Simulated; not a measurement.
# ZrBr: what symmetry allows forces and stress to be

```xyz
4
Lattice="3.6010 0.0000 0.0000 -1.8005 3.1186 0.0000 0.0000 0.0000 10.1132" Properties=species:S:1:pos:R:3 pbc="T T T"
Zr    1.8005    1.0395    6.3220
Zr    0.0000    2.0791    3.8998
Br    1.8005    1.0395    1.8007
Br    0.0000    2.0791    8.2040
```

Computed with DFT PBE, scalar-relativistic, plane waves, PAW.

Plane waves to 420 eV, a k mesh through Γ of 12×12×4 on the computed 4-atom cell and Gaussian smearing (0.10 eV); no spin polarisation.

This distorted cell has space group P3m1, with 6 operations.

Task: Without a calculation: in which directions can each atom feel a force?

Result: A force must be left unchanged by every operation that keeps its atom in place, so it lies in the space that those operations leave fixed. Atoms that the group maps onto each other feel forces of one size.
| atom | site symmetry | operations at the site | equivalent to atom | allowed force (Cartesian) |
| --- | --- | --- | --- | --- |
| Zr1 | 3m. | 6 | 1 | along (0.00, 0.00, 1.00) |
| Zr2 | 3m. | 6 | 2 | along (0.00, 0.00, 1.00) |
| Br3 | 3m. | 6 | 3 | along (0.00, 0.00, 1.00) |
| Br4 | 3m. | 6 | 4 | along (0.00, 0.00, 1.00) |

That leaves 4 independent force components of 12, tied by 1 condition that the forces sum to zero, so 3 remain. A relaxation in this cell that keeps the symmetry moves the atoms in these directions alone.

Task: And the stress tensor?

Result: It must be invariant under the point group, which leaves 2 independent components: yz, xz, xy vanish; xx = yy.

Task: Do the computed values obey this?

Result: Yes. Forces (eV/Å):
```
Zr1  0.000  0.000 -0.088
Zr2  0.000  0.000 -1.065
Br3  0.000  0.000  1.105
Br4  0.000  0.000  0.048
```

Stress (GPa, compression positive, xx yy zz yz xz xy): -5.53 -5.53 -2.85 0.00 0.00 0.00. The program imposes the same operations on density, forces and stress, so this confirms the analysis and is no independent test of the calculation.

The cell holds layers, and where no dispersion correction was added their binding is poorly described.

Run time: the PBE single point behind this (4 atoms in its input) needed 25 s (wall time) on one thread (processor not recorded). Launch command: `dft run input.yaml --threads 1 --pin off --max-ram 1331MiB --backend cpu --events-out ev --progress --plain --runs-dir out`. The program was a development build.
